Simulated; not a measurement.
CaPb: tetragonal deformation path

These are results of an electronic-structure code, DFT PBEsol, scalar-relativistic, plane waves, PAW, not measurements. The runs took a 420 eV cutoff, a Γ-centred 14×14×12 mesh and Gaussian smearing (0.15 eV). Spin–orbit coupling is left out, which can shift energies with elements as heavy as these. No spin polarisation. Energies are free energies at this smearing, counted from the undisturbed cell; pressure is positive in compression.

Zero of the scan (as given, not relaxed at this level; it stands at -1.1 GPa, and it needn't be the usual structure):

```
Ca Pb
1.0
     3.56664    0.00000    0.00000
     0.00000    3.56664    0.00000
     0.00000    0.00000    4.62751
Ca Pb
1 1
Cartesian
  0.0000 0.0000 0.0000
  1.7833 1.7833 2.3138
```

At fixed volume and fractional coordinates, lengths along (0.000, 0.000, 1.000) are scaled against those across it; ρ is that ratio over its starting value. The cell is metallic on the mesh throughout.

| ρ | ΔE (meV/atom) |
| --- | --- |
| 0.850 | 13.5 |
| 0.920 | 5.0 |
| 0.960 | 0.0 |
| 1.000 | 0.0 |
| 1.100 | 38.1 |
| 1.200 | 116.5 |

(1) Predict the pressure (GPa) at each point.

Answers

(1)
| ρ | pressure (GPa) |
| --- | --- |
| 0.850 | -0.4 |
| 0.920 | -0.7 |
| 0.960 | -0.9 |
| 1.000 | -1.1 |
| 1.100 | -1.2 |
| 1.200 | -0.9 |

Time and hardware: 6 of the runs behind this (PBEsol single point; inputs of 2 atoms) took 6.1 to 7.8 s of wall time each (median 6.6 s), on one thread (processor not recorded). The program was a development build.
